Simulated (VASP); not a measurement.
# Ni3Pb2S2 (Shandite) in VASP: convergence with PREC

Input of the first run (PREC Low); the others differ in this setting and in those tied to it:

Contents of INCAR:

```
SYSTEM = Ni3Pb2S2
PREC = Low
ENCUT = 520
EDIFF = 1E-6
ISMEAR = 0
SIGMA = 0.02
LREAL = .FALSE.
LASPH = .TRUE.
NELM = 150
ALGO = Normal
ISIF = 2
LWAVE = .FALSE.
LCHARG = .FALSE.
ISPIN = 2
MAGMOM = 0 0 1 1 1 0 0
LORBIT = 11
LMAXMIX = 4
GGA = PS
```

The input KPOINTS:

```
regular mesh
0
G
  5 5 5
  0 0 0
```

POSCAR

```
Ni3Pb2S2
1.0
    2.7880000000      1.6096525505      4.5527849353
   -2.7880000000      1.6096525505      4.5527849353
    0.0000000000     -3.2193051010      4.5527849353
Pb Ni S
2 3 2
Direct
    0.5024640000      0.5038980000      0.4961730000
    0.0049700000     -0.0017710000     -0.0044700000
   -0.0028340000      0.4994060000      0.0016520000
    0.0049380000     -0.0069130000      0.5006000000
    0.4996740000     -0.0002770000      0.0008570000
    0.2830840000      0.2847560000      0.2879610000
    0.7139070000      0.7187800000      0.7127910000
```

Potentials or basis: VASP PAW PBE potentials, release 64 (Pb_d, Ni, S).

Command:

```sh
$ cat potpaw_PBE.64/Pb_d/POTCAR potpaw_PBE.64/Ni/POTCAR potpaw_PBE.64/S/POTCAR > POTCAR
$ mpirun -np 1 vasp_std > vasp.out
```

The cell isn't the ideal one: atoms moved at random, drawn with an rms of 0.02 Å.

Hardware: 1 thread of Intel(R) Xeon(R) Platinum 8259CL CPU @ 2.50GHz (Skylake/Cascade Lake), with other jobs on the host.

Q: The values tried are Low, Medium, Single, Normal, High, Accurate, loosest first. From which on does the pressure stay within 0.1 GPa of the tightest run that finished?

A: From Medium on.

```csv
PREC,"energy less the tightest run, at zero smearing (meV/atom)",pressure (GPa),SCF cycles,CPU time (s),peak memory (GiB)
Low,-0.27,-5.99,17,610,0.49
Medium,0.00,-5.88,17,700,0.5
Single,0.00,-5.87,17,1000,0.5
Normal,0.00,-5.87,17,550,0.55
High,-0.01,-5.88,17,910,0.53
Accurate,0.00,-5.88,17,1100,0.65
```

Against the tightest run, the energy stays within 1 meV/atom from Low on. The tightest run that finished is the yardstick and may itself not be fully converged.

Caveat, for the tightest run too: the PAW data sets were made with another functional, which shifts forces and pressure a little. Spin-orbit coupling is left out, which matters for the levels of Pb.
